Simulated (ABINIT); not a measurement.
# Pb (Fm-3m) in ABINIT: settings compared

One crystal, Pb, is run at these levels: LDA-Teter, LDA, PBE; tasks: band structure, equation of state.

Program: ABINIT 10.8.3 (patched build). These are calculated values, not measurements. Logs are shortened: lines on timing, memory, paths and dates and some standing lists are left out, and cuts for length are marked. The log counts tension as positive stress, the text compression.

## 1. The structure

Symmetry: Fm-3m, No. 225, cubic system. Conventional cell: a = 4.950 Å, b = 4.950 Å, c = 4.950 Å, α = 90.00°, β = 90.00°, γ = 90.00°. Pb (site symmetry m-3m) has 12 Pb at 3.50 Å as nearest neighbours.

## 2. Band structure, LDA-Teter, spin-orbit coupling, no magnetisation

Contents of run.abi:

```
# Datasets: ground state, then fixed potential
ndtset 2

# Pseudopotentials
pp_dirpath "./"
pseudos "Pb.LDA_PW-JTH.xml"

# Structure
acell 6.6144323282 6.6144323282 6.6144323282
rprim
     0.0000000000     0.7071067812     0.7071067812
     0.7071067812     0.0000000000     0.7071067812
     0.7071067812     0.7071067812     0.0000000000
ntypat 1
znucl 82
natom 1
typat 1
xred
     0.0000000000     0.0000000000     0.0000000000

# Plane-wave basis
ecut 17.0
pawecutdg 34.0

# Exchange and correlation
ixc 1

# Bands and occupations
occopt 3
tsmear 0.00183747

# Spin
nspinor 2
nspden 1
pawspnorb 1

# SCF cycle
nstep 100

# Output
iomode 3
prtwf 0
prteig 0
prtebands 0
prtden1 1

# Dataset 1
kptopt1 4
ngkpt1 9 9 9
nshiftk1 1
shiftk1 0.0 0.0 0.0
nband1 22
tolvrs1 1.0e-9

# Dataset 2: bands along G-X-W-K-G-L-U-W-L-K
iscf2 -2
getden2 1
nband2 30
nbdbuf2 2
tolwfr2 1.0e-12
kptopt2 -9
ndivsm2 6
prteig2 1
kptbounds2
     0.0000000000     0.0000000000     0.0000000000
     0.5000000000     0.0000000000     0.5000000000
     0.5000000000     0.2500000000     0.7500000000
     0.3750000000     0.3750000000     0.7500000000
     0.0000000000     0.0000000000     0.0000000000
     0.5000000000     0.5000000000     0.5000000000
     0.6250000000     0.2500000000     0.6250000000
     0.5000000000     0.2500000000     0.7500000000
     0.5000000000     0.5000000000     0.5000000000
     0.3750000000     0.3750000000     0.7500000000
```

Potentials or basis: JTH PAW LDA v2.0.

Launch:

```bash
$ abinit run.abi > log 2>&1
```

run.abo:

```text
.Version 10.8.3 of ABINIT
 DATASET    1 : space group F4 3 2 (#209); Bravais cF (face-center cubic)
================================================================================
 Values of the parameters that define the memory need for DATASET  1.
     intxc =       0    ionmov =       0      iscf =      17    lmnmax =      18
     lnmax =       6     mgfft =      27  mpssoang =       3    mqgrid =    3001
     natom =       1  nloc_mem =       2    nspden =       1   nspinor =       2
    nsppol =       1      nsym =      24    n1xccc =       1    ntypat =       1
    occopt =       3   xclevel =       1
       mpw =         701          nfft =       19683          nkpt =          39
 PAW method is used; the additional fine FFT grid is defined by:
   mgfftf=        36    nfftf =     46656
================================================================================
================================================================================

 DATASET    2 : space group F4 3 2 (#209); Bravais cF (face-center cubic)
================================================================================
 Values of the parameters that define the memory need for DATASET  2.
     intxc =       0    ionmov =       0      iscf =      -2    lmnmax =      18
     lnmax =       6     mgfft =      27  mpssoang =       3    mqgrid =    3001
     natom =       1  nloc_mem =       2    nspden =       1   nspinor =       2
    nsppol =       1      nsym =      24    n1xccc =       1    ntypat =       1
    occopt =       3   xclevel =       1
       mpw =         701          nfft =       19683          nkpt =         103
 PAW method is used; the additional fine FFT grid is defined by:
   mgfftf=        36    nfftf =     46656
================================================================================
================================================================================

--------------------------------------------------------------------------------
------------- Echo of variables that govern the present computation ------------
--------------------------------------------------------------------------------
 -outvars: echo values of preprocessed input variables --------
            acell      6.6144323282E+00  6.6144323282E+00  6.6144323282E+00 Bohr
              amu      2.07200000E+02
             ecut      1.70000000E+01 Hartree
           getden1          0
           getden2          1
             iscf1         17
             iscf2         -2
                       outvar_i_n : Printing only first  50 k-points.
           jdtset        1    2
                       outvar_i_n : Printing only first  50 k-points.
           kptopt1          4
           kptopt2         -9
         kptrlatt        9    0    0      0    9    0      0    0    9
          kptrlen1     5.95298910E+01
          kptrlen2     3.00000000E+01
            natom           1
            nband1         22
            nband2         30
           nbdbuf1          0
           nbdbuf2          2
           ndtset           2
           ndivsm1          0
           ndivsm2          6
            ngfft          27      27      27
          ngfftdg          36      36      36
             nkpt1         39
             nkpt2        103
          nspinor           2
            nstep         100
             nsym          24
           ntypat           1
           occopt           3
        pawcpxocc           2
        pawecutdg      3.40000000E+01 Hartree
        pawspnorb           1
        prtebands           0
           prteig1          0
           prteig2          1
            prtwf           0
            rprim      0.0000000000E+00  7.0710678120E-01  7.0710678120E-01
[... 228 lines left out ...]
 R(3)=  4.6771100  4.6771100  0.0000000  G(3)=  0.1069036  0.1069036 -0.1069036
 Unit cell volume ucvol=  2.0462690E+02 bohr^3
 Angles (23,13,12)=  6.00000000E+01  6.00000000E+01  6.00000000E+01 degrees

 Coarse grid specifications (used for wave-functions):

 getcut: wavevector=  0.0000  0.0000  0.0000  ngfft=  27  27  27
         ecut(hartree)=     17.000   => boxcut(ratio)=   2.12096

 Fine grid specifications (used for densities):

 getcut: wavevector=  0.0000  0.0000  0.0000  ngfft=  36  36  36
         ecut(hartree)=     34.000   => boxcut(ratio)=   2.07351
--------------------------------------------------------------------------------

================================================================================
 Non-SCF case, kpt    1 (  0.00000  0.00000  0.00000), residuals and eigenvalues=
  4.68E-13  9.07E-13  3.26E-13  5.34E-13  4.93E-13  9.11E-13  5.69E-13  8.82E-13
  4.38E-13  4.26E-13  3.24E-13  4.77E-13  1.91E-13  9.31E-13  2.79E-13  6.60E-13
  3.91E-13  5.60E-13  3.30E-13  7.14E-13  2.91E-13  4.71E-13  4.46E-13  6.87E-13
  2.66E-13  4.98E-13  4.69E-13  5.13E-13  3.31E-05  4.77E-04
 -4.1101E-01 -4.1101E-01 -4.1101E-01 -4.1101E-01 -3.1920E-01 -3.1920E-01
 -3.1553E-01 -3.1553E-01 -3.1553E-01 -3.1553E-01 -1.6849E-01 -1.6849E-01
  4.4798E-01  4.4798E-01  5.6768E-01  5.6768E-01  5.6768E-01  5.6768E-01
  6.2813E-01  6.2813E-01  6.8315E-01  6.8315E-01  7.2202E-01  7.2202E-01
  7.2202E-01  7.2202E-01  7.3679E-01  7.3679E-01  7.9548E-01  7.9594E-01
 Non-SCF case, kpt    2 (  0.02941  0.00000  0.02941), residuals and eigenvalues=
[... 1005 lines left out ...]
 -3.1469E-01 -3.1469E-01 -3.0997E-01 -3.0997E-01  7.8786E-03  7.8786E-03
  1.7031E-01  1.7031E-01  2.2222E-01  2.2222E-01  3.7903E-01  3.7903E-01
  5.1186E-01  5.1186E-01  7.1028E-01  7.1028E-01  8.4346E-01  8.4346E-01
  8.5477E-01  8.5477E-01  8.8972E-01  8.8972E-01  9.0881E-01  9.0881E-01
 Non-SCF case, kpt  103 (  0.37500  0.37500  0.75000), residuals and eigenvalues=
  4.50E-13  8.29E-13  2.38E-13  4.21E-13  3.50E-13  6.02E-13  8.03E-13  8.97E-13
  5.22E-13  9.16E-13  4.52E-13  8.03E-13  2.21E-13  6.50E-13  2.09E-13  5.25E-13
  4.41E-13  6.86E-13  6.39E-13  8.56E-13  6.98E-13  6.41E-13  2.26E-13  3.44E-13
  9.75E-13  5.44E-13  2.92E-13  4.34E-13  3.81E-13  7.34E-13
 -4.0962E-01 -4.0962E-01 -4.0822E-01 -4.0822E-01 -3.1725E-01 -3.1725E-01
 -3.1493E-01 -3.1493E-01 -3.0947E-01 -3.0947E-01  1.2011E-02  1.2011E-02
  1.6879E-01  1.6879E-01  2.2217E-01  2.2217E-01  3.7171E-01  3.7171E-01
  5.0698E-01  5.0698E-01  6.8393E-01  6.8393E-01  8.6718E-01  8.6718E-01
  8.6897E-01  8.6897E-01  8.9947E-01  8.9947E-01  9.1568E-01  9.1568E-01

--- !ResultsGS
iteration_state: {dtset: 2, }
comment   : Summary of ground state results
lattice_vectors:
- [  0.0000000,   4.6771100,   4.6771100, ]
- [  4.6771100,   0.0000000,   4.6771100, ]
- [  4.6771100,   4.6771100,   0.0000000, ]
lattice_lengths: [   6.61443,    6.61443,    6.61443, ]
lattice_angles: [ 60.000,  60.000,  60.000, ] # degrees, (23, 13, 12)
lattice_volume:   2.0462690E+02
convergence: {deltae:  0.000E+00, res2:  0.000E+00, residm:  9.990E-13, diffor:  0.000E+00, }
etotal    :  -6.14198192E+01
entropy   :   0.00000000E+00
fermie    :   2.57282971E-01
cartesian_stress_tensor: null
pressure_GPa: null
xred      :
- [  0.0000E+00,   0.0000E+00,   0.0000E+00, Pb]
cartesian_forces: null
force_length_stats: {min: null, max: null, mean: null, }
...

 Integrated electronic density in atomic spheres:
 ------------------------------------------------
 Atom  Sphere_radius  Integrated_density
    1        2.40264         11.43454556

================================================================================

 ----iterations are completed or convergence reached----

 Mean square residual over all n,k,spin=   52.648E-14; max=  99.896E-14
 reduced coordinates (array xred) for    1 atoms
       0.000000000000      0.000000000000      0.000000000000

 cartesian coordinates (angstrom) at end:
    1      0.00000000000000     0.00000000000000     0.00000000000000
 length scales=  6.614432328200  6.614432328200  6.614432328200 bohr
              =  3.500206848769  3.500206848769  3.500206848769 angstroms
 Eigenvalues (hartree) for nkpt= 103  k points:
 kpt#   1, nband= 30, wtk=  1.00000, kpt=  0.0000  0.0000  0.0000 (reduced coord)
  -0.41101   -0.41101   -0.41101   -0.41101   -0.31920   -0.31920   -0.31553   -0.31553
  -0.31553   -0.31553   -0.16849   -0.16849    0.44798    0.44798    0.56768    0.56768
   0.56768    0.56768    0.62813    0.62813    0.68315    0.68315    0.72202    0.72202
   0.72202    0.72202    0.73679    0.73679    0.79548    0.79594
 kpt#   2, nband= 30, wtk=  1.00000, kpt=  0.0294  0.0000  0.0294 (reduced coord)
  -0.41098   -0.41098   -0.41095   -0.41095   -0.31912   -0.31912   -0.31551   -0.31551
  -0.31549   -0.31549   -0.16769   -0.16769    0.44519    0.44519    0.56071    0.56071
   0.56317    0.56317    0.62489    0.62489    0.69041    0.69041    0.72633    0.72633
   0.72718    0.72718    0.74167    0.74167    0.79016    0.79058
 kpt#   3, nband= 30, wtk=  1.00000, kpt=  0.0588  0.0000  0.0588 (reduced coord)
  -0.41095   -0.41095   -0.41085   -0.41085   -0.31899   -0.31899   -0.31551   -0.31551
  -0.31540   -0.31540   -0.16526   -0.16526    0.43725    0.43725    0.54366    0.54366
   0.55114    0.55114    0.61665    0.61665    0.70691    0.70691    0.73890    0.73890
   0.74083    0.74083    0.75510    0.75510    0.76626    0.76626
 kpt#   4, nband= 30, wtk=  1.00000, kpt=  0.0882  0.0000  0.0882 (reduced coord)
  -0.41089   -0.41089   -0.41070   -0.41070   -0.31878   -0.31878   -0.31550   -0.31550
[... 484 lines left out ...]
  -0.40965   -0.40965   -0.40823   -0.40823   -0.31727   -0.31727   -0.31442   -0.31442
  -0.31047   -0.31047    0.00135    0.00135    0.16293    0.16293    0.23813    0.23813
   0.38824    0.38824    0.51815    0.51815    0.73765    0.73765    0.81390    0.81390
   0.82993    0.82993    0.89008    0.89008    0.91102    0.91102
 kpt# 102, nband= 30, wtk=  1.00000, kpt=  0.3875  0.3875  0.7250 (reduced coord)
  -0.40962   -0.40962   -0.40822   -0.40822   -0.31722   -0.31722   -0.31469   -0.31469
  -0.30997   -0.30997    0.00788    0.00788    0.17031    0.17031    0.22222    0.22222
   0.37903    0.37903    0.51186    0.51186    0.71028    0.71028    0.84346    0.84346
   0.85477    0.85477    0.88972    0.88972    0.90881    0.90881
 kpt# 103, nband= 30, wtk=  1.00000, kpt=  0.3750  0.3750  0.7500 (reduced coord)
  -0.40962   -0.40962   -0.40822   -0.40822   -0.31725   -0.31725   -0.31493   -0.31493
  -0.30947   -0.30947    0.01201    0.01201    0.16879    0.16879    0.22217    0.22217
   0.37171    0.37171    0.50698    0.50698    0.68393    0.68393    0.86718    0.86718
   0.86897    0.86897    0.89947    0.89947    0.91568    0.91568

== END DATASET(S) ==============================================================
================================================================================

 -outvars: echo values of variables after computation  --------
            acell      6.6144323282E+00  6.6144323282E+00  6.6144323282E+00 Bohr
           etotal1    -6.1419819203E+01
            fcart1    -0.0000000000E+00 -0.0000000000E+00 -0.0000000000E+00
            rprim      0.0000000000E+00  7.0710678120E-01  7.0710678120E-01
                       7.0710678120E-01  0.0000000000E+00  7.0710678120E-01
                       7.0710678120E-01  7.0710678120E-01  0.0000000000E+00
           strten1     1.3946867984E-04  1.3946867984E-04  1.3946867984E-04
                       0.0000000000E+00  0.0000000000E+00  0.0000000000E+00
 Calculation completed.
```

It took 3.4 min on 1 thread of Arm Neoverse V1, shared host; peak memory 0.14 GiB.

Results:

```
Free energy                                           : -1671.3184 eV
Band gap on the k mesh                                : none (metal or under the smearing width)
Valence electrons inside the program's atomic spheres : Pb 11.43 (radii [1.2714] Å)
```

Levels at the corners of the path, in eV from the Fermi level:
```
point  band 11  band 12  band 13  band 14  band 15  band 16  band 17  band 18
    Γ   -11.59   -11.59     5.19     5.19     8.45     8.45     8.45     8.45
    X    -6.58    -6.58    -3.27    -3.27     1.54     1.54     2.77     2.77
    W    -6.49    -6.49    -1.91    -1.91    -0.77    -0.77     0.58     0.58
    K    -6.67    -6.67    -2.41    -2.41    -0.96    -0.96     3.11     3.11
    Γ   -11.59   -11.59     5.19     5.19     8.45     8.45     8.45     8.45
    L    -7.97    -7.97    -4.13    -4.13     4.63     4.63     6.51     6.51
    U    -6.67    -6.67    -2.41    -2.41    -0.96    -0.96     3.11     3.11
    W    -6.49    -6.49    -1.91    -1.91    -0.77    -0.77     0.58     0.58
    L    -7.97    -7.97    -4.13    -4.13     4.63     4.63     6.51     6.51
    K    -6.67    -6.67    -2.41    -2.41    -0.96    -0.96     3.11     3.11
```

Caveat: the cutoff is too short for stress, so the log's stress isn't used.

## 3. Equation of state, LDA

Contents of run.abi:

```
# Datasets: one volume each
ndtset 7
getwfk -1
scalecart1 3*0.9795861087
scalecart2 3*0.9864848297
scalecart3 3*0.9932883884
scalecart4 3*1.0000000000
scalecart5 3*1.0066227096
scalecart6 3*1.0131594038
scalecart7 3*1.0196128224

# Pseudopotentials
pp_dirpath "./"
pseudos "Pb.hgh"

# Structure
acell 6.6144323282 6.6144323282 6.6144323282
rprim
     0.0000000000     0.7071067812     0.7071067812
     0.7071067812     0.0000000000     0.7071067812
     0.7071067812     0.7071067812     0.0000000000
ntypat 1
znucl 82
natom 1
typat 1
xred
     0.0000000000     0.0000000000     0.0000000000

# Plane-wave basis
ecut 435.382180 eV

# k points
kptopt 1
ngkpt 9 9 9
nshiftk 1
shiftk 0.0 0.0 0.0

# Exchange and correlation
ixc 7

# Bands and occupations
nband 6
occopt 3
tsmear 0.05 eV

# SCF cycle
nstep 100
tolvrs 1.0e-10

# Output
iomode 3
prtwf 1
prtden 0
prteig 0
prtebands 0
enunit 1
```

Potentials or basis: HGH LDA.

Launch:

```bash
$ abinit run.abi > log 2>&1
```

It took 13 s on 1 thread of Arm Neoverse V1, shared host; peak memory 0.12 GiB.

It converged, with:

```
Equilibrium volume : 28.29 Å³/atom (rough: see the caveat)
Bulk modulus       : 55 GPa (rough)
```

Energy against volume, from the lowest point:
| volume (Å³/atom) | energy (meV/atom) |
| --- | --- |
| 28.503 | 0.00 |
| 29.110 | 3.63 |
| 29.716 | 10.96 |
| 30.323 | 21.59 |
| 30.929 | 35.13 |
| 31.535 | 51.18 |
| 32.142 | 69.41 |

Caveat: pressures at fixed basis lie under the slope of the energies; the minimum lies near or beyond the end of the volumes run; HGH potentials are hard and often keep d shells in the core, so these values are rough. The run has no spin-orbit coupling, so splittings on Pb are missing.

(Part 1 of 2 ends here.)
